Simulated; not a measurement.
The system is HfPd.

```
CELL_PARAMETERS angstrom
3.30558 0.00000 0.00000
0.00000 3.30558 0.00000
0.00000 0.00000 3.30558
ATOMIC_POSITIONS crystal
Hf 0.00000 0.00000 0.00000
Pd 0.50000 0.50000 0.50000
```

The cell comes from a database or a generator and needn't be the stable form of this composition.

Below is the output of the program for this cell. Logs are shortened: lines on timing, memory, paths and dates and some standing lists are left out, and cuts for length are marked.

```text
Warning: RAYON_NUM_THREADS=2 ignored (pool sized by the plan → 2); use --threads N
Engine: dft, x86_64-unknown-linux-gnu
Pseudopotentials: kind: paw
Pseudopotential: Hf, paw, valence charge 26, recommended cutoff 420 eV (normal), Hf.paw
Pseudopotential: Pd, paw, valence charge 18, recommended cutoff 420 eV (normal), Pd.paw
Functional definition: PBEsol
  exchange = pbesol_x
  correlation = pbesol_c
Crystal: 2 atoms, lattice volume = 36.120 Å³
Basis set: ecut = 420 eV, 739 PW (Γ), exchange–correlation on 48×48×48 points (8 copies of the dense FFT grid, shifted against one another)
Bands: 27, of which v1, the nominal top of the filled ones, is band 22 counted from 1 (21 counted from 0)
Symmetry: 48 space group operations
Space group: Pm-3m (ITA 221), of the structure as read, at distance tolerance 3.3e-5 Å
k-points: 35 of 512
Non-local potential: Hf, projectors of the file, l = 0: 3, l = 1: 2, l = 2: 2, l = 3: 3
Non-local potential: Pd, projectors of the file, l = 0: 2, l = 1: 2, l = 2: 2, l = 3: 1
PAW form: soft (Blöchl's): semilocal exchange-correlation on the pseudo side does not see the compensation charge
PAW frozen core: Hf, regenerated for the run's functional, and the local potential with it (the file was generated under x = pbe(κ = 0.804, μ = 0.2195149727645171), c = pbe(β = 0.06672455060314922))
PAW frozen core: Pd, regenerated for the run's functional, and the local potential with it (the file was generated under x = pbe(κ = 0.804, μ = 0.2195149727645171), c = pbe(β = 0.06672455060314922))
PAW one-centre angular grid: Hf, 590 points (default); XC on 64 Gauss nodes
PAW one-centre angular grid: Pd, 590 points (default); XC on 64 Gauss nodes
Initial density: superposition of atomic densities (neutral atoms: chi_scale 0, normalization atom), corrected by the library's trained network
Initial wavefunctions: pseudopotential atomic-orbital guess
Functional: x = pbesol(κ = 0.804, μ = 0.12345679012345678), c = pbesol(β = 0.046)
SCF iter   1: F=—  HF=-22505.919947 eV  |F-HF|=—  |Δ(HF+E_count)|=         —  Δρ=7.96e-3  dr2=2.50e-2  ethr=1.77e-3  ⟨swp⟩=5.7  Hψ=3695  notcnv=0
preconditioner: auto → Kerker (q_TF=auto, 2.820 Å⁻¹)  [metal: Δε(μ)=0.113 eV  Ē_g=15.053 eV  σ=0.050 eV  W_gap=0.49  n_scr=18 (ndim 8)  ℏωp=36.0 eV  f_vac=0.000  D(μ)=1.52/eV (n_scr^D=18)]
SCF iter   2: F=—  HF=-22505.916267 eV  |F-HF|=—  |Δ(HF+E_count)|=   3.68e-3  Δρ=2.93e-3  dr2=3.34e-3  ethr=5.69e-5  ⟨swp⟩=1.6  Hψ=1301  notcnv=0
SCF iter   3: F=—  HF=-22505.915654 eV  |F-HF|=—  |Δ(HF+E_count)|=   6.13e-4  Δρ=6.98e-4  dr2=1.42e-4  ethr=7.59e-6  ⟨swp⟩=2.7  Hψ=1521  notcnv=0
[... 57 lines left out ...]
SCF 5 converged in 6 iterations: F = -22505.920375 eV  dr2 = 3.35e-12
relax step   5: F+E_penalty+E_count = -22505.92037460 eV  Δ(F+E_penalty+E_count) = +1.890e-4 eV  max|allowed force component| = 8.415e-30 eV/Å  Δτ_max = 0.0000 Å  P = +0.008 GPa  Ω = 35.539 Å³  stress off target by 7.99e-3 GPa  SCF on the basis re-selected at this cell (its energy is not comparable with the rows above)  (6 SCF iters)
basis re-selected at this cell: Δ(F+E_penalty+E_count) = +1.890e-4 eV, ΔP = +0.003 GPa vs the last step (what re-selecting the basis moved, of the pressure what is left beyond the Pulay correction that the steps carried, after the strain that the cell walked since its last selection, with what the two solves' SCF thresholds leave and, on support functions, any second-order correction that the steps lacked; it is no measure of the basis error at this ecutwfc). This SCF's stress stands 7.99e-3 GPa from its target on what of the cell is left free (relax.cell.stress_tol is 5.00e-2 GPa) and its largest allowed force component is 8.41e-30 eV/Å (relax.f_tol is 1.00e-2 eV/Å): within both
SCF converged after 6 iterations
Free energy (F): -22505.920375 eV
Harris-Foulkes:  -22505.920375 eV  (|F-HF|=3.64e-12)
Internal energy: -22505.907212 eV  (E = F + TS)
E sigma→0 (E₀):  -22505.913794 eV
Entropy (-TS):   -0.013162 eV (-6.581 meV/atom)
Fermi energy:    21.249331 eV
--- Per-component energies (eV) ---
  E_band       = -70.586079
  E_kinetic    = 938.127631
  E_local      = -6619.060239  (includes V_loc(G=0)·N_el)
  E_nonlocal   = -1021.541123
  E_hartree    = 3010.032381
  E_xc         = -466.602279
  E_vxc        = -478.669877  (∫ρ·V_xc dr)
  E_paw        = -10491.295640  (= ΣΔE_a)
  E_vpaw       = 1090.492592  (= ΣTr[D̂ρ^β])
  E_aug_tail   = 0.000203  (compensation charges beyond the density's cutoff)
  E_ewald      = -7857.121763
  E_core_change = 1.553616  (= ΣΔE_core)
  E_smearing   = -0.013162  (= −TS)
  E_closure    = -0.000000  (closes the sum)
  Σ components = -22505.920375   (vs F -22505.920375, Δ=0.00e0)
--- Forces (eV/Å), atoms counted from 1 ---
  atom   1  Hf     0.00000000     0.00000000    -0.00000000
  atom   2  Pd    -0.00000000     0.00000000     0.00000000
  max |Σ_I F_I| component: 1.68e-29 eV/Å
--- Stress (GPa, compression-positive) ---
        0.007990      -0.000000      -0.000000
       -0.000000       0.007990       0.000000
       -0.000000       0.000000       0.007990
  P = ⅓ Tr σ = 0.0080 GPa (0.080 kbar)
--- Relaxed structure (4 steps of the walk, 3 accepted, 1 SCFs on fresh bases) ---
  F+E_penalty+E_count = -22505.92037460 eV   max|allowed force component| = 8.415e-30 eV/Å   (the final SCF, on the basis selected at the relaxed cell)
  cell:  # Å, volume = 35.5385 Å³
    - [3.2877577214047484, 4.49383653690355e-34, -1.2839532962581572e-34]
    - [4.413589455887415e-34, 3.2877577214047484, 0.0]
    - [-1.2839532962581572e-34, 0.0, 3.2877577214047484]
  atoms:
    - { symbol: Hf, position: [-6.844517836785312e-47, -2.2079089796081642e-48, -2.6494907755297975e-47] }
    - { symbol: Pd, position: [0.5, 0.5, 0.5] }
```

Write the input and the command behind it.

Relaxation of cell and atoms with PBEsol, no spin polarisation. The files as run (others can give the same):

input.yaml
```yaml
crystal:
  lattice:
    - [3.30558441, 0.0, 0.0]
    - [0.0, 3.30558441, 0.0]
    - [0.0, 0.0, 3.30558441]
  atoms:
    - { symbol: Hf, position: [0.0, 0.0, 0.0] }
    - { symbol: Pd, position: [0.5, 0.5, 0.5] }
hamiltonian:
  xc: pbesol
  pseudopotentials: { kind: paw }
kpoints:
  mp_grid: { grid: [8, 8, 8] }
scf:
  occupations: { method: fermi_dirac, width: 0.05 }
output:
  forces: true
  stress: true
relax:
  f_tol: 0.01
  max_steps: 40
  cell: { stress_tol: 0.05 }
```

Potentials or basis: built-in PAW.
Command:
```console
$ dft run input.yaml --threads 2 --pin off --max-ram 5632MiB --backend cpu --events-out ev --progress --plain --runs-dir out
```

Caveat: the plane-wave basis is chosen anew once the cell has moved, so the energies of steps on either side of that aren't comparable; the PAW data sets come from PBE, with cores solved anew for the run's functional, which leaves a small shift of forces and pressure.

The PBEsol cell relaxation behind this (2 atoms in its input) needed 2.2 s of wall time on 2 threads of AMD EPYC 9R45 (Zen 5), with a peak memory of 0.41 GiB. The host was shared, so the time is rough. The program was a development build.
